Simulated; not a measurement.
A run of the program is set up as follows.

The input input.yaml:

```yaml
crystal:
  lattice:
    - [0.0, 2.8084536552, 2.8084536552]
    - [2.8084536552, 0.0, 2.8084536552]
    - [2.8084536552, 2.8084536552, 0.0]
  atoms:
    - { symbol: Se, position: [0.5, 0.5, 0.5] }
    - { symbol: Ge, position: [0.0, 0.0, 0.0] }
kpoints:
  mp_grid: { grid: [8, 8, 8] }
scf:
  occupations: { method: fermi_dirac, width: 0.05 }
hamiltonian:
  xc: rpbe
  pseudopotentials: { kind: all_electron, lapw: { basis_error: 0.001 } }
output:
  forces: true
  stress: true
relax:
  f_tol: 0.01
  max_steps: 60
  cell: {}
```

Potentials or basis: all-electron LAPW, scalar-relativistic.

Command:

```console
$ dft run input.yaml --threads 1 --pin off --max-ram 3072MiB --backend cpu --events-out ev --progress --plain --runs-dir out
```

Estimate the relaxed cell.

a = 4.046 Å, b = 4.046 Å, c = 4.046 Å, α = 60.00°, β = 60.00°, γ = 60.00°.

What does it give for the space group after relaxing (to 0.05 Å)?

Fm-3m (No. 225).

Final structure:
```
Se Ge
1.0
     0.00000    2.86101    2.86101
     2.86101    0.00000    2.86101
     2.86101    2.86101    0.00000
Se Ge
1 1
Direct
  0.50000 0.50000 0.50000
  0.00000 0.00000 0.00000
```

Run time: the RPBE cell relaxation behind this (2 atoms in its input) took 27 s on one thread of Arm Neoverse V1, with a peak memory of 0.29 GiB. The host was shared, and the program was a development build.
